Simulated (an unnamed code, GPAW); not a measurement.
## A script for LiO (GLLB-SC)

These are simulated results from GPAW 26.7.0, not measurements. The cell began as a database structure and was relaxed with r2SCAN in plane waves (unnamed code). All runs are without spin polarisation.

Space group P6_3/mmc (No. 194), hexagonal; conventional cell a = 3.112 Å, c = 7.595 Å, 7.96 Å³ an atom. Li is surrounded by 6 O at 2.12 Å; Li is surrounded by 6 O at 1.95 Å; O is surrounded by 1 O at 1.53 Å and 6 Li at 1.95–2.12 Å.

GLLB-SC is a model potential. Its fundamental gap is the Kohn-Sham gap plus a derivative discontinuity, which the script evaluates at the band edges among the listed k points. Its total energy isn't variational and serves nothing here.

The script, run.py:

```python
import json
from ase import Atoms
from gpaw import GPAW, PW, FermiDirac

atoms = Atoms(['Li', 'Li', 'Li', 'Li', 'O', 'O', 'O', 'O'],
              cell=[[3.1118158, 0.0, 0.0], [-1.5559079, 2.69491153, 0.0], [0.0, 0.0, 7.59540069]],
              scaled_positions=[[0.0, 0.0, 0.0], [0.0, 0.0, 0.5], [0.333333333, 0.666666667, 0.25], [0.666666667, 0.333333333, 0.75], [0.333333333, 0.666666667, 0.649399788], [0.666666667, 0.333333333, 0.149399788], [0.666666667, 0.333333333, 0.350600212], [0.333333333, 0.666666667, 0.850600212]],
              pbc=True)
calc = GPAW(mode=PW(400), xc='GLLBSC', kpts={'size': (6, 6, 2), 'gamma': True},
            occupations=FermiDirac(0.02), maxiter=100, legacy_gpaw=True, txt='gpaw.txt')
atoms.calc = calc
res = {'energy': atoms.get_potential_energy(force_consistent=True)}
res['electrons'] = calc.get_number_of_electrons()
res['k'] = calc.get_ibz_k_points().tolist()
res['levels'] = [calc.get_eigenvalues(kpt=i).tolist() for i in range(len(res['k']))]
points = [[0.0, 0.0, 0.0], [0.5, 0.0, 0.0], [0.333333, 0.333333, 0.0], [0.0, 0.0, 0.5], [0.5, 0.0, 0.5], [0.333333, 0.333333, 0.5], [-0.104167, 0.0, 0.0]]
bands = calc.fixed_density(kpts=points, symmetry='off', nbands=round(res['electrons']) // 2 + 6, convergence={'bands': -2}, txt='bands.txt')
res['points'] = [bands.get_eigenvalues(kpt=i).tolist() for i in range(len(points))]
homo, lumo = bands.get_homo_lumo()
potential = calc.hamiltonian.xc.response.calculate_discontinuity_potential(homo, lumo)
res['discontinuity'] = bands.hamiltonian.xc.response.calculate_discontinuity(potential)
json.dump(res, open('results.json', 'w'))
print('free energy (eV):', round(res['energy'], 5))
```

Command: `python run.py`.

The log gpaw.txt, trimmed of paths, versions and times, then the last line on the terminal. An iter line gives the energy in eV and the logarithms of the changes of orbitals (plane waves alone) and density (c: converged):

```
___ ___ ___ _ _ _
 |   |   |_  | | | |

 | | | | | . | | | |

 |__ |  _|___|_____|  26.7.0
 |___|_|

Input parameters:
  kpts: {gamma: True,
         size: (6, 6, 2)}
  maxiter: 100
  mode: {ecut: 400.0,
         name: pw}
  occupations: {fixmagmom: False,
                name: fermi-dirac,
                width: 0.02}
  xc: GLLBSC

System changes: positions, numbers, cell, pbc, initial_charges, initial_magmoms

Initialize ...

species:
  Li:
    name:    Lithium
    Z:       3.0
    valence: 1
    core:    2
    charge:  0.0  # [|e|]
    compensation charges:
      type: gauss
      rc: 0.33  # [Å]
      lmax: 2
    cutoffs:
      filter: 1.91  # [Å]
      core: 2.55  # [Å]
    projectors
    | kind |    occ | energy [eV] | rcut [Å] |

    |------|--------|-------------|----------|

    |   2s |  1.000 |      -4.279 |    1.058 |

    |   2p |  0.000 |      -2.495 |    1.058 |

    |    s |        |      22.932 |    1.058 |

    Using partial waves for Li as LCAO basis

  O:
    name:    Oxygen
    Z:       8.0
    valence: 6
    core:    2
    charge:  0.0  # [|e|]
    compensation charges:
      type: gauss
      rc: 0.21  # [Å]
      lmax: 2
    cutoffs:
      filter: 1.17  # [Å]
      core: 0.83  # [Å]
    projectors
    | kind |    occ | energy [eV] | rcut [Å] |

    |------|--------|-------------|----------|

    |   2s |  2.000 |     -28.986 |    0.688 |

    |   2p |  4.000 |     -13.358 |    0.598 |

    |    s |        |      -1.774 |    0.688 |

    |    p |        |      13.853 |    0.598 |

    |    d |        |       0.000 |    0.619 |

    Using partial waves for O as LCAO basis

Reference energy: -8937.722007  # eV

Spin-paired calculation

Convergence criteria:
 Maximum [total energy] change in last 3 cyles: 0.0005 eV / valence electron
 Maximum integral of absolute [dens]ity change: 0.0001 electrons / valence electron
 Maximum integral of absolute [eigenst]ate change: 4e-08 eV^2 / valence electron
 Maximum number of scf [iter]ations: 100
 (Square brackets indicate name in SCF output, whereas a 'c' in
 the SCF output indicates the quantity has converged.)

Symmetries present (total): 4

  ( 1  0  0)  ( 1  0  0)  (-1  0  0)  (-1  0  0)
  ( 0  1  0)  (-1 -1  0)  ( 1  1  0)  ( 0 -1  0)
  ( 0  0  1)  ( 0  0 -1)  ( 0  0  1)  ( 0  0 -1)

72 k-points: 6 x 6 x 2 Monkhorst-Pack grid + [1/12,1/12,1/4]
26 k-points in the irreducible part of the Brillouin zone
       k-points in crystal coordinates                weights
   0:     0.00000000    0.00000000    0.00000000          1/72
   1:     0.00000000    0.00000000    0.50000000          1/72
   2:     0.00000000    0.16666667    0.00000000          2/72
   3:     0.00000000    0.16666667    0.50000000          2/72
   4:     0.00000000    0.33333333    0.00000000          2/72
   5:     0.00000000    0.33333333    0.50000000          2/72
   6:     0.00000000    0.50000000    0.00000000          1/72
   7:     0.00000000    0.50000000    0.50000000          1/72
   8:     0.16666667    0.00000000    0.00000000          4/72
   9:     0.16666667    0.00000000    0.50000000          4/72
          ...
  25:     0.50000000    0.50000000    0.50000000          2/72

Wave functions: Plane wave expansion
  Cutoff energy: 400.000 eV
  Number of coefficients (min, max): 1141, 1173
  Pulay-stress correction: 0.000000 eV/Ang^3 (de/decut=0.000000)
  Using FFTW library
  ScaLapack parameters: grid=1x1, blocksize=None
  Wavefunction extrapolation:
    Improved wavefunction reuse through dual PAW basis

Occupation numbers: Fermi-Dirac:
  width: 0.0200  # eV

Eigensolver
   Davidson(niter=2)

Densities:
  Coarse grid: 15*15*36 grid
  Fine grid: 30*30*72 grid
  Total Charge: 0.000000

Density mixing:
  Method: separate
  Backend: msr1
  Linear mixing parameter: 0.05
  old densities: 10
  Width of damping distribution: 1.1
  Damping of long wavelength oscillations: 20

Hamiltonian:
  XC and Coulomb potentials evaluated on a 30*30*72 grid
  Using the GLLBSC Exchange-Correlation functional
  External potential:
    NoExternalPotential

XC parameters: GLLBSC functional being used consists of
  -----------------------------------------------------------------------
  | Weight | Module     | Description                                   |

  -----------------------------------------------------------------------
  |  1.000 | SCREENING  | GGA_X_PBE_SOL with 2 nearest neighbor stencil |

  |  1.000 | RESPONSE   | eps=0.0500 eV                                 |

  |  1.000 | XC         | GGA_C_PBE_SOL with 2 nearest neighbor stencil |

  -----------------------------------------------------------------------

Total number of cores used: 1

Number of atoms: 8
Number of atomic orbitals: 32
Number of bands in calculation: 21
Number of valence electrons: 28
Bands to converge: occupied

... initialized

Initializing position-dependent things.

Density initialized from atomic densities
Creating initial wave functions:
  21 bands from LCAO basis set
Positions:
   0 Li     0.000000    0.000000    0.000000    ( 0.0000,  0.0000,  0.0000)
   1 Li     0.000000    0.000000    3.797700    ( 0.0000,  0.0000,  0.0000)
   2 Li    -0.000000    1.796608    1.898850    ( 0.0000,  0.0000,  0.0000)
   3 Li     1.555908    0.898304    5.696551    ( 0.0000,  0.0000,  0.0000)
   4 O     -0.000000    1.796608    4.932452    ( 0.0000,  0.0000,  0.0000)
   5 O      1.555908    0.898304    1.134751    ( 0.0000,  0.0000,  0.0000)
   6 O      1.555908    0.898304    2.662949    ( 0.0000,  0.0000,  0.0000)
   7 O     -0.000000    1.796608    6.460649    ( 0.0000,  0.0000,  0.0000)

Unit cell:
           periodic     x           y           z      points  spacing
  1. axis:    yes    3.111816    0.000000    0.000000    15     0.1797
  2. axis:    yes   -1.555908    2.694912    0.000000    15     0.1797
  3. axis:    yes    0.000000    0.000000    7.595401    36     0.2110

  Lengths:   3.111816   3.111816   7.595401
  Angles:   90.000000  90.000000 120.000000

Effective grid spacing dv^(1/3) = 0.1989

iter:   1   -30.961125
iter:   2   -37.885573   -1.35  -0.84
iter:   3   -32.677023   -0.80  -0.85
iter:   4   -32.615787   -2.33  -1.11
iter:   5   -32.593697   -1.82  -1.37
iter:   6   -32.440633   -3.83  -1.95
iter:   7   -31.991501   -2.41  -2.07
iter:   8   -32.188737   -3.30  -1.89
iter:   9   -32.267622   -3.64  -2.36
iter:  10   -32.283783   -4.55  -3.23
iter:  11   -32.267677   -5.41  -3.29
iter:  12   -32.270031   -6.47  -3.88
iter:  13   -32.271313c  -6.86  -4.33c
iter:  14   -32.270546c  -7.45c -4.37c

Converged after 14 iterations.

Energy contributions relative to reference atoms: (reference = -8937.722007)

Kinetic:        +28.304263
Potential:      -14.270070
External:        +0.000000
XC:             -45.733274
Entropy (-ST):   -0.000000
Local:           -0.571465
SIC:             +0.000000
--------------------------
Free energy:    -32.270546
Extrapolated:   -32.270546

GLLBSC response reference energy: 0.69911 eV (from HOMO)

Showing only first 2 kpts
 Kpt  Band  Eigenvalues  Occupancy
  0    12      0.69893    2.00000
  0    13      0.69959    2.00000
  0    14      3.67795    0.00000
  0    15      5.90447    0.00000

  1    12      0.54329    2.00000
  1    13      0.54336    2.00000
  1    14      4.79039    0.00000
  1    15      4.79040    0.00000

Fermi level: 1.83967

Gap: 2.978 eV
Transition (v -> c):
  (s=0, k=0, n=13, [0.00, 0.00, 0.00]) -> (s=0, k=0, n=14, [0.00, 0.00, 0.00])
No difference between direct/indirect transitions

free energy (eV): -32.27055
```

The gap in the log is over the mesh alone; results.json adds the listed points. GLLB-SC gives a gap of 4.13 eV (2.978 eV Kohn-Sham over the listed points plus 1.155 eV discontinuity). On the same cell, plane-wave PBE (unnamed code, 12×12×4 k points and the special points) gives a gap of 2.23 eV and r2SCAN a gap of 2.83 eV; on shared hosts these took about 5.3 and 12 core-seconds on the 8-atom cell. Semilocal gaps usually lie below measured ones.
